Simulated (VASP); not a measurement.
Set up this calculation in VASP 6.6.1, as the native input.

```yaml
Task: relaxation of cell and atoms
Functional: rev-vdW-DF2
Potentials_or_basis: VASP PAW PBE potentials, release 64 (Se, Mo_sv)
Cutoff: 600 eV
k_mesh: 12 × 12 × 1
Occupations: gaussian, width 0.03 eV
Spin: no spin polarisation
Further_INCAR_settings: ALGO = Normal; EDIFF = 1e-07; IBRION = 2; EDIFFG = -0.005; NSW = 90; ISIF = 3
```

The structure of MoSe2 lies in POSCAR:

```
MoSe2                                   
1.0
    3.3011315584     -0.0000000000      0.0000000000
   -1.6505657792      2.8588637932      0.0000000000
    0.0000000000      0.0000000000     27.6750000000
  Se              Mo            
     4     2
Direct
     0.3333333300000021    0.6666666699999979    0.3214972848425276
     0.3333333300000021    0.6666666699999979    0.4426788087575938
     0.6666666699999979    0.3333333300000021    0.5573211912424063
     0.6666666699999979    0.3333333300000021    0.6785027151574725
     0.6666666699999979    0.3333333300000021    0.3820286135091822
     0.3333333300000021    0.6666666699999979    0.6179713864908178
```

One way to write it, as run:

INCAR

```
SYSTEM = MoSe2
  PREC = Accurate
  ENCUT = 600
  EDIFF = 1E-7
  ISMEAR = 0
  SIGMA = 0.03
  LREAL = .FALSE.
  LASPH = .TRUE.
  NELM = 80
  ALGO = Normal
  ISIF = 3
  LWAVE = .FALSE.
  LCHARG = .FALSE.
  GGA = MK
  LUSE_VDW = .TRUE.
  AGGAC = 0.0
  PARAM1 = 0.1234
  PARAM2 = 0.711357
  ZAB_VDW = -1.8867
  IBRION = 2
  NSW = 90
  EDIFFG = -0.005
  LATTICE_CONSTRAINTS = .TRUE. .TRUE. .FALSE.
  KPAR = 2
```

KPOINTS

```
Automatic mesh
0
G
  12 12 1
  0 0 0
```

Potentials or basis: VASP PAW PBE potentials, release 64 (Se, Mo_sv).

The run is started by

```console
$ cat potpaw_PBE.64/Se/POTCAR potpaw_PBE.64/Mo_sv/POTCAR > POTCAR
$ mpirun -np 2 vasp_std > vasp.out
```

Results of the run:

* Largest force after relaxing: 0.004 eV/Å
* Band gap on the k mesh: 1.18 eV, indirect (least direct gap 1.47 eV)

Caveat: the relaxation stopped at its first step, so nothing moved; the PAW data sets were made with another functional, which shifts forces and pressure a little.

Wall time 6.2 min on 2 MPI ranks on AMD EPYC 9R45 96-Core Processor (Zen 5), on a shared host, peak memory 1.3 GiB a rank.
